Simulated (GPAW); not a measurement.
Zr:

```
Zr
1.0
     3.23200    0.00000    0.00000
    -1.61600    2.79899    0.00000
     0.00000    0.00000    5.14700
Zr
2
Direct
  0.66667 0.33333 0.75000
  0.33333 0.66667 0.25000
```

```yaml
Program: GPAW 26.7.0
Task: relaxation of cell and atoms
Functional: revPBE
Potentials_or_basis: the program's PAW data sets (release 1.2.1) made for this functional
Cutoff: 600 eV
Basis: pw
k_mesh: 7 × 7 × 4
Occupations: fermi-dirac, width 0.05 eV
Spin: no spin polarisation
```

At the start: pressure 1.9 GPa; volume 23.28 Å³/atom.

Question: Where does the relaxation end?

Answer: Over 3 steps the energy falls by 3.0 meV/atom and the volume is 23.75 Å³/atom (+2.0 %); space group P6_3/mmc (No. 194, to 0.05 Å).

The path:
```csv
step,energy change (eV),largest force (eV/Å),pressure (GPa),volume (Å³)
1,0.0000,0.0000,1.88,46.56
2,-0.0029,0.0000,1.32,46.84
3,-0.0061,0.0000,0.02,47.50
```

Final structure:
```xyz
2
Lattice="3.2541 0.0000 0.0000 -1.6270 2.8181 0.0000 0.0000 0.0000 5.1797" Properties=species:S:1:pos:R:3 pbc="T T T"
Zr    1.6270    0.9394    3.8848
Zr    0.0000    1.8787    1.2949
```

Caveat: the real-space grid changes only in steps as the cell moves.

A run of the revPBE cell relaxation behind this (2 atoms in its input) took 27 s on one thread of Intel Xeon Platinum 8559C (Emerald Rapids). The host was shared with other jobs.
